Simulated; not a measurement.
PdF2: levels along high-symmetry lines

```yaml
crystal:
  lattice:
    - [4.93100, 0.00000, 0.00000]
    - [0.00000, 4.93100, 0.00000]
    - [0.00000, 0.00000, 3.36700]
  atoms:
    - { symbol: Pd, position: [0.00000, 0.00000, 0.00000] }
    - { symbol: Pd, position: [0.50000, 0.50000, 0.50000] }
    - { symbol: F, position: [0.30200, 0.30200, 0.00000] }
    - { symbol: F, position: [0.19800, 0.80200, 0.50000] }
    - { symbol: F, position: [0.69800, 0.69800, 0.00000] }
    - { symbol: F, position: [0.80200, 0.19800, 0.50000] }
```

Atoms are numbered in the order listed.

Conventional cell: a = 4.931 Å, b = 4.931 Å, c = 3.367 Å, α = 90.00°, β = 90.00°, γ = 90.00°. Pd (atom 1) is surrounded by 6 F at 2.11 to 2.18 Å. Around F (atom 3) lie 3 Pd at 2.11 to 2.18 Å.

The cell is COD entry 9009078, as deposited and not checked against the literature; nothing was relaxed.

Spin polarisation is left out, and whether a magnetic state lies lower isn't shown here.

Theory: DFT, PBE, all-electron LAPW, scalar-relativistic.

The runs use a Γ-centred 6×6×8 k mesh, Fermi–Dirac smearing of 0.08 eV, basis error target 1 meV/atom, no spin polarisation.

Points in fractions of the reciprocal vectors of this cell: Γ (0, 0, 0), X (0, 0.5, 0), M (0.5, 0.5, 0), Z (0, 0, 0.5), R (0, 0.5, 0.5), A (0.5, 0.5, 0.5). The path joins them by straight lines in the order Γ–X–M–Γ–Z–R–A–Z–X; legs that retrace an earlier one aren't tabulated. Energies are in eV from the Fermi level.

(1) Is there a gap?

(2) List the levels between -14 and 8 eV at the symmetry points.

## Answers

(1) none: bands cross the Fermi level, a metal.

(2) 
Γ: -7.62, -7.38, -6.30 (×2), -6.14, -5.38 (×2), -5.37, -4.58, -4.17 (×2), -3.81, -2.07, -2.05, -1.94 (×2), -1.89, -1.19, -0.75, 0.37 (×2), 1.16, 2.25, 7.95 (×2)
X: -6.90 (×2), -6.25 (×2), -6.20 (×2), -5.37 (×2), -5.15 (×2), -4.14 (×2), -1.78 (×2), -1.66 (×2), -1.29 (×2), 0.02 (×2), 0.18 (×2), 4.60 (×2)
M: -7.51 (×2), -6.33 (×2), -5.35 (×2), -4.96 (×2), -4.79 (×2), -4.64 (×2), -2.13 (×2), -1.93 (×2), -1.23 (×2), -0.29 (×2), 0.37 (×2), 6.13 (×2), 6.77 (×2)
Z: -6.88 (×2), -6.22 (×2), -5.81 (×2), -5.78 (×2), -4.89 (×2), -4.60 (×2), -1.65 (×2), -1.51 (×2), -1.35 (×2), -0.50 (×2), -0.08 (×2), 6.77 (×2)
R: -6.69 (×2), -6.61 (×2), -6.07 (×2), -5.36 (×2), -4.89 (×2), -4.29 (×2), -2.06 (×2), -1.63 (×2), -1.24 (×2), -1.05 (×2), 0.75 (×2), 7.98 (×2)
A: -6.95 (×2), -6.33 (×2), -6.16 (×2), -5.76 (×2), -4.46 (×2), -4.26 (×2), -1.64 (×2), -1.62 (×2), -1.49 (×2), -0.53 (×2), 0.10 (×2)

Timing: the run behind this (6 atoms in its input) needed 86 s on 2 threads (processor not recorded). The program was a development build.
